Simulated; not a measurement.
Ge:

```
Ge
1.0
     5.93000    0.00000    0.00000
     0.00000    5.93000    0.00000
     0.00000    0.00000    6.98000
Ge
12
Cartesian
  2.2237 0.9885 5.2350
  1.9765 5.1887 3.4900
  3.7062 4.9415 1.7450
  3.9535 0.7412 0.0000
  5.1887 1.9765 3.4900
  4.9415 3.7062 5.2350
  0.7412 3.9535 0.0000
  0.9885 2.2237 1.7450
  3.4097 2.5202 1.7450
  5.4852 5.4852 3.4900
  2.5202 3.4097 5.2350
  0.4447 0.4447 0.0000
```

This isn't the form of Ge at room conditions, which is diamond.

Base run:

| Property | Result |
| --- | --- |
| Program | unnamed code |
| Functional | LDA |
| Potentials or basis | all-electron LAPW, scalar-relativistic |
| Cutoff | 296 eV (chosen from the basis error) |
| Basis error allowed | 0.002 eV/atom |
| k mesh | 5 × 5 × 4 |
| Occupations | fermi-dirac, width 0.05 eV |
| Spin | no spin polarisation |

Its results: band gap on the k mesh 0.61 eV, direct; pressure -1.4 GPa; largest force 0.821 eV/Å.

Task: The run is repeated on the same cell with these changes: functional from LDA to r2SCAN. What comes out?

Result: Band gap on the k mesh 0.99 eV, indirect (least direct gap 1.00 eV); pressure 1.3 GPa; largest force 0.910 eV/Å.

r2SCAN gives the wider gap, since meta-GGAs in the generalised Kohn-Sham scheme recover part of the derivative discontinuity.

Caveats: the mesh misses the band edges, which the band path finds closer together.

Wall-clock times with 12 atoms in the input: LDA band structure, 64 s; r2SCAN band structure, 68 s. They ran on 8 threads of AMD EPYC 9R14 (Zen 4). Launch command: `dft run input.yaml --threads 8 --pin off --max-ram 24576MiB --backend cpu --events-out ev --progress --plain --runs-dir out`. This isn't a like-for-like benchmark. The hosts were shared, so the times are rough. The program was a development build.
